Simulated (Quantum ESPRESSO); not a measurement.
Crystal: AgRh.

```
CELL_PARAMETERS angstrom
2.77759 0.00000 0.00000
-1.38879 2.40546 0.00000
0.00000 0.00000 4.80860
ATOMIC_POSITIONS crystal
Ag 0.00000 0.00000 0.50000
Rh 0.66667 0.33333 0.00000
```

The cell comes from a database or a generator and needn't be the stable form of this composition.

* Program: Quantum ESPRESSO 7.5
* Task: single point
* Functional: PBE
* Potentials or basis: SSSP 1.3 efficiency PBE
* Cutoff: 816 eV
* Density cutoff: 3265 eV
* k mesh: 11 × 11 × 6
* Occupations: fermi-dirac, width 0.05 eV
* Spin: no spin polarisation

On this cell: pressure -2.7 GPa; largest force under 0.003 eV/Å; band gap on the k mesh none (metal or under the smearing width).

The same run follows on a disturbed copy (atoms moved at random, drawn with an rms of 0.05 Å):

```
CELL_PARAMETERS angstrom
2.77759 0.00000 0.00000
-1.38879 2.40546 0.00000
0.00000 0.00000 4.80860
ATOMIC_POSITIONS crystal
Ag 0.97271 0.99520 0.50345
Rh 0.67133 0.31452 0.99114
```

Question: What changes?

Answer: The energy (extrapolated to zero smearing) moves by +9.4 meV/atom; pressure -2.3 GPa; largest force 0.434 eV/Å; band gap on the k mesh none (metal or under the smearing width).

Forces on the atoms (eV/Å):
```
Ag   0.111 -0.047 -0.417
Rh  -0.111  0.047  0.417
```

Stress tensor (GPa, compression positive):
```
-2.04 -0.60 -0.33
-0.60 -2.42  0.14
-0.33  0.14 -2.47
```

Timing: of two timed runs behind this (PBE single point; inputs of 2 atoms), the shorter took 29 s of wall time and the longer 1.8 min, on one thread of AMD EPYC 7R13 (Zen 3) or Arm Neoverse V2. Launch command of the longer: `OMP_NUM_THREADS=1 pw.x -in pw.in > pw.out`. The hosts were shared, so the times are rough.
